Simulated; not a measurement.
Input and command of a plane-wave DFT calculation:

```yaml
crystal:
  lattice:
    - [0.0, 0.0, -6.9461924]
    - [0.0, -6.9461924, 0.0]
    - [-6.9461924, 0.0, 0.0]
  atoms:
    - { symbol: Mg, position: [0.25, 0.25, 0.25] }
    - { symbol: Mg, position: [0.75, 0.25, 0.25] }
    - { symbol: Mg, position: [0.25, 0.75, 0.25] }
    - { symbol: Mg, position: [0.75, 0.75, 0.25] }
    - { symbol: Mg, position: [0.25, 0.25, 0.75] }
    - { symbol: Mg, position: [0.75, 0.25, 0.75] }
    - { symbol: Mg, position: [0.25, 0.75, 0.75] }
    - { symbol: Mg, position: [0.75, 0.75, 0.75] }
    - { symbol: Cd, position: [0.5, 0.5, 0.5] }
    - { symbol: Cd, position: [0.0, 0.5, 0.5] }
    - { symbol: Cd, position: [0.5, 0.0, 0.5] }
    - { symbol: Cd, position: [0.0, 0.0, 0.5] }
    - { symbol: Cd, position: [0.5, 0.5, 0.0] }
    - { symbol: Cd, position: [0.0, 0.5, 0.0] }
    - { symbol: Cd, position: [0.5, 0.0, 0.0] }
    - { symbol: Cd, position: [0.0, 0.0, 0.0] }
  symmetry: { detect: false }
basis:
  ecutwfc: 420
kpoints:
  mp_grid: { grid: [2, 2, 2], shift: [0.5, 0.5, 0.5] }
hamiltonian:
  xc: pbesol
scf:
  occupations: { method: gaussian, width: 0.1 }
output:
  forces: true
  stress: true
  eigenvalues: true
```

```bash
dft run input.yaml --threads 4 --pin off --max-ram 5120MiB --backend cpu --events-out ev --progress --plain --runs-dir out
```

Processor: Arm Neoverse V2, 4 threads, on a host shared with other jobs.

Estimate time, memory and problem size.

About 4.6 s on 4 threads of Arm Neoverse V2, with other jobs on the host, peak memory 1 GiB. It solves 144 bands at 4 k points (the mesh reduced by the symmetry that the task leaves, which can be less than the crystal's) with about 6619 plane waves, in 6 SCF iterations.
